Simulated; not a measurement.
The system is BiSb.

```
Bi Sb
1.0
     2.22630    1.28535    3.97515
    -2.22630    1.28535    3.97515
     0.00000   -2.57070    3.97515
Bi Sb
1 1
Cartesian
  0.0000 0.0000 2.7663
  0.0000 0.0000 9.1591
```

The cell comes from a database or a generator and needn't be the stable form of this composition.

Program: an electronic-structure code. Alike in all runs: task single point; level HSE06 form with a typed share of exact exchange; potentials or basis built-in PAW; no spin polarisation; cell as given; k mesh 4 × 4 × 4; cutoff (eV) 420; smearing fermi-dirac 0.05 eV; the mesh is coarse, so values aren't converged.

Problem. Order these runs on this cell by their band gap on the k mesh, lowest first.
A. screening (1/Å) 0.6
B. screening (1/Å) 0.1
C. screening (1/Å) 0.2

Solution. A (0.42 eV), C (0.58 eV), B (0.76 eV).

Caveats: all runs use coarse meshes; spin-orbit coupling is left out, which as a rule narrows the gap of such compounds by several tenths of an eV.

A k mesh can miss the band edges.

Time and hardware: 3 timed runs behind this (inputs of 2 atoms) took 14 to 15 s of wall time each, on 2 threads of Intel Xeon 6975P-C (Granite Rapids). The hosts were shared, so the times are rough. The program was a development build.
